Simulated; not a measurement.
# Structure search for ZrSiIr

Level of theory: DFT PBE, scalar-relativistic, plane waves, PAW. Settings: cutoff 420 eV, Γ-centred meshes spaced at most about 0.3 Å⁻¹, and about 0.25 Å⁻¹ or finer for metals (2π included), Gaussian smearing. No spin polarisation.

Energies over the elements count from the elements' standard structures at the same level, with no fitted energy shifts.

All energies are static (0 K, no zero-point motion). Only the structures computed here compete, so a lower one can exist. These runs have no spin–orbit coupling, which can matter for Ir.

Invented guesses and database cells were relaxed alike, and ends that match in structure were merged. ΔE counts from the first row. Coordination counts Si atoms around Ir and Zr (those within 1.25 times the shortest such distance or 1.15 times the sum of covalent radii; the shortest distance is added where it is long for a bond). The ends were matched against large subsets of the Crystallography Open Database and the Materials Project, so a missing match doesn't prove that a structure is unreported.

```json
{"#": "1", "reached from": "a Materials Project cell", "type and space group": "Pnma (No. 62)", "atoms": "12", "Å³/atom": "16.2", "coordination": "Zr 5, Ir 4", "ΔE (meV/atom)": "0", "gap on mesh (eV)": "0.00", "in databases": "Materials Project"}
{"#": "2", "reached from": "random cell", "type and space group": "P-6m2 (No. 187)", "atoms": "3", "Å³/atom": "16.4", "coordination": "Zr 6, Ir 3", "ΔE (meV/atom)": "179", "gap on mesh (eV)": "0.00", "in databases": "no match"}
{"#": "3", "reached from": "random cell", "type and space group": "P-6m2 (No. 187)", "atoms": "3", "Å³/atom": "26.2", "coordination": "Zr 6 from 3.4 Å, Ir 2", "ΔE (meV/atom)": "1155", "gap on mesh (eV)": "0.00", "in databases": "no match"}
{"#": "4", "reached from": "random cell", "type and space group": "P4/mmm (No. 123)", "atoms": "3", "Å³/atom": "22.7", "coordination": "Zr 4, Ir 8 from 3.6 Å", "ΔE (meV/atom)": "2019", "gap on mesh (eV)": "0.00", "in databases": "no match"}
```

The lowest: Space group Pnma (No. 62), orthorhombic, a = 6.578 Å, b = 3.978 Å, c = 7.435 Å. Zr has 5 Si at 2.82 Å, 6 Ir at 2.96–3.07 Å, 4 Zr at 3.36–3.44 Å and 1 Si at 3.61 Å; around Si lie 4 Ir at 2.46–2.50 Å, 5 Zr at 2.82 Å and 1 Zr at 3.61 Å; Ir is surrounded by 4 Si at 2.46–2.50 Å, 6 Zr at 2.96–3.07 Å and 2 Ir at 2.98 Å. Its energy over the elements is −1.12 eV/atom. It lies below the elements, which doesn't yet make it stable against other compounds or structures. Materials Project cells can be hypothetical, and an observed structure of this formula, if there is one, may be missing.

```xyz
12
Lattice="6.5780 0.0000 0.0000 0.0000 3.9783 0.0000 0.0000 0.0000 7.4355" Properties=species:S:1:pos:R:3 pbc="T T T"
Zr    3.4066    0.9946    1.3518
Zr    0.1177    0.9946    2.3660
Zr    3.1713    2.9837    6.0837
Zr    6.4603    2.9837    5.0695
Si    5.1213    0.9946    6.5544
Si    1.8323    0.9946    4.5989
Si    1.4567    2.9837    0.8811
Si    4.7457    2.9837    2.8366
Ir    4.2867    0.9946    4.2015
Ir    0.9977    0.9946    6.9518
Ir    2.2912    2.9837    3.2340
Ir    5.5802    2.9837    0.4837
```

The second: Space group P-6m2 (No. 187), hexagonal, a = 4.285 Å, c = 3.094 Å. Zr has 6 Ir at 2.92 Å, 6 Si at 2.92 Å and 2 Zr at 3.09 Å; Si is surrounded by 3 Ir at 2.47 Å, 6 Zr at 2.92 Å and 2 Si at 3.09 Å; Ir is surrounded by 3 Si at 2.47 Å, 6 Zr at 2.92 Å and 2 Ir at 3.09 Å. Counting Si atoms around Ir and Zr, the first has Zr 5, Ir 4 and the second has Zr 6, Ir 3. Cells relaxed within their symmetry can be saddle points.

```
Zr Si Ir
1.0
     4.28515    0.00000    0.00000
    -2.14257    3.71105    0.00000
     0.00000    0.00000    3.09355
Zr Si Ir
1 1 1
Cartesian
  2.1426 1.2370 0.0000
  0.0000 2.4740 1.5468
  0.0000 0.0000 1.5468
```

Some structure types and database cells were kept out of the candidates from the start, so a known form may be missing.
